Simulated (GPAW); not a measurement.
Write an ASE script for GPAW 26.7.0 that does the following.

| Quantity | Value |
| --- | --- |
| Task | relaxation of cell and atoms |
| Functional | PBEsol |
| Potentials or basis | PAW data sets generated in the run's folder for this functional |
| Cutoff | 600 eV |
| Basis | pw |
| k mesh | 7 × 7 × 7 |
| Occupations | fermi-dirac, width 0.05 eV |
| Spin | no spin polarisation |
| Target pressure | 10 GPa |
| Maxiter | 150 |
| Optimizer | BFGS |
| Fmax | 0.02 eV/Å |
| Max steps | 60 |
| Target pressure | 10 GPa |
| Convergence | density=1e-05 forces=0.0001 |

Crystal: Cu3Sn.

```
Sn Cu
1.0
     0.00000    3.08303    3.08303
     3.08303    0.00000    3.08303
     3.08303    3.08303    0.00000
Sn Cu
1 3
Direct
  0.00000 0.00000 0.00000
  0.25000 0.25000 0.25000
  0.75000 0.75000 0.75000
  0.50000 0.50000 0.50000
```

The cell comes from a database or a generator and needn't be the stable form of this composition.

One way to write it, as run:

run.py

```python
from ase import Atoms
from ase.filters import FrechetCellFilter
from ase.io import write
from ase.optimize import BFGS
from ase.units import GPa
from gpaw import GPAW, PW, setup_paths

setup_paths.insert(0, '.')

atoms = Atoms(['Sn', 'Cu', 'Cu', 'Cu'],
              cell=[[0.0, 3.083025, 3.083025],
                    [3.083025, 0.0, 3.083025],
                    [3.083025, 3.083025, 0.0]],
              scaled_positions=[[0.0, 0.0, 0.0],
                                [0.25, 0.25, 0.25],
                                [0.75, 0.75, 0.75],
                                [0.5, 0.5, 0.5]],
              pbc=True)

calc = GPAW(mode=PW(600),
            xc='PBEsol',
            kpts={'size': (7, 7, 7), 'gamma': True},
            occupations={'name': 'fermi-dirac', 'width': 0.05},
            nbands=42,
            convergence={'density': 1e-05, 'forces': 0.0001},
            maxiter=150,
            txt='gpaw.txt')
atoms.calc = calc
opt = BFGS(FrechetCellFilter(atoms, scalar_pressure=10 * GPa), trajectory='relax.traj', logfile='-')
done = opt.run(fmax=0.02, steps=60)
calc.write('gs.gpw')
write('result.traj', atoms)
print('Converged:', done)
print('Cell:', atoms.cell.cellpar().round(4))
print('Volume:', round(atoms.get_volume(), 4))
print(atoms.get_scaled_positions().round(5))
```

Potentials or basis: PAW data sets generated in the run's folder for this functional, pw.

The run is started by

```console
$ gpaw-setup -f PBEsol Cu Sn
$ OMP_NUM_THREADS=1 python run.py
```

Results of the run:

- Relaxed volume: 13.04 Å³/atom
- Relaxed cell: a = 4.194 Å, b = 4.194 Å, c = 4.194 Å, α = 60.00°, β = 60.00°, γ = 60.00°
- Space group after relaxing (to 0.05 Å): Fm-3m (No. 225)
- Energy change on relaxing (the enthalpy is what falls): +13.8 meV/atom
- Ionic steps: 5
- Pressure after relaxing: 10.0 GPa
- Band gap on the k mesh: none (metal or under the smearing width)

Caveat: with these Cu and Au data sets, volumes or pressures lay over 1.5 % or 2 GPa off other programs in two to four cells of ten; the real-space grid changes only in steps as the cell moves.

It took 2.5 min on 1 thread of Arm Neoverse V2 (shared host), peak memory 0.29 GiB.
